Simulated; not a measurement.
**NaIn under changes of volume**

One of the cells (24.434 Å³/atom); the others are scaled copies at fixed shape and fractional positions:

```
CELL_PARAMETERS angstrom
0.00000 3.65600 3.65600
3.65600 0.00000 3.65600
3.65600 3.65600 0.00000
ATOMIC_POSITIONS crystal
In 0.25000 0.25000 0.25000
In 0.00000 0.00000 0.00000
Na 0.75000 0.75000 0.75000
Na 0.50000 0.50000 0.50000
```

- Program: an electronic-structure code
- Functional: PBE
- Potentials or basis: built-in PAW
- Cutoff: 420 eV (not typed: the program's choice for these potentials)
- k mesh: 6 × 6 × 6
- Occupations: fermi-dirac, width 0.05 eV
- Spin: no spin polarisation

```tsv
volume (Å³/atom)	energy over the lowest point (meV/atom)	pressure (GPa)
22.968	35.88	4.0
23.456	24.71	3.2
23.945	15.92	2.5
24.434	?	?
24.922	4.55	1.3
25.411	1.52	0.7
25.900	0.00	0.3
```

Task: What does the run at 24.434 Å³/atom give?

Result: Energy over the lowest point 9.28 meV/atom; pressure 1.8 GPa.

Worked out: A Birch-Murnaghan fit of order 3 (a polynomial in V^(-2/3)) to the other rows has its minimum at 26.21 Å³/atom, just outside them, with B0 = V·E''(V) = 22 GPa and B' = 5.1. It gives 9.28 meV/atom at 24.434 Å³/atom, against the run's 9.28, and -dE/dV = 1.9 GPa, against 1.8.

Energies are extrapolated to zero smearing.

Run times: 7 timed runs behind this (PBE single point; inputs of 4 atoms) needed 0.85 to 1.2 s of wall time each (median 0.92 s), on 2 threads of Intel Xeon Platinum 8581C (Emerald Rapids). Launch command: `dft run input.yaml --threads 2 --pin off --max-ram 5120MiB --backend cpu --events-out ev --progress --plain --runs-dir out`. The hosts were shared, and the program was a development build.
